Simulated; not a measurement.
**Electrostatic potentials at the Ti nuclei in Ti6Ge5**

Cell: a refined structure from the COD, taken as it stands.

Space group Ibam (No. 72); a = 7.9540, b = 16.9150, c = 5.2330 Å.

```csv
site,Wyckoff,site symmetry,x,y,z
Ti1,8j,..m,0.1149,0.1413,0.0000
Ti5,8j,..m,0.2424,0.4375,0.0000
Ti9,8g,.2.,0.5000,0.8086,0.2500
Ge13,8j,..m,0.2993,0.2890,0.0000
Ge17,8j,..m,0.4041,0.0679,0.0000
Ge21,4a,222,0.0000,0.0000,0.7500
```

One atom of each set is listed; the run and its k-mesh use a cell of 22 atoms with edges of 9.71, 9.71, 9.71 Å.

All values are calculated (DFT, PBE, plane waves and PAW, scalar-relativistic, 420 eV cutoff, Γ-centred 8×8×8 k-points, Fermi–Dirac smearing 0.02 eV), not measured.

The potential at a nucleus is that of all electrons and the other nuclei. A higher potential binds the core electrons more strongly, so differences between sites of one element are the initial-state part of core-level shifts.

Question: Rank the Ti sites by the potential at the nucleus, lowest first, and give each against the lowest.
A. Ti5: 7 Ge at 2.49–2.87 Å; also 4 Ti at 3.15–3.19 Å
B. Ti1: 7 Ge at 2.61–2.95 Å; also 7 Ti at 3.15–3.25 Å
C. Ti9: 6 Ge at 2.58–2.74 Å, 2 Ti at 2.62 Å

Answer: C (0.00 V), A (0.39 V), B (0.99 V).

Timing: a run of the calculation behind this (22 atoms in its input) took 2.8 min on 4 threads of Arm Neoverse V1, with a peak memory of 4.2 GiB. Launch command: `dft run input.yaml --threads 4 --pin off --max-ram 8192MiB --backend cpu --events-out ev --progress --plain --runs-dir out`. The host was shared with other jobs. The program was a development build.
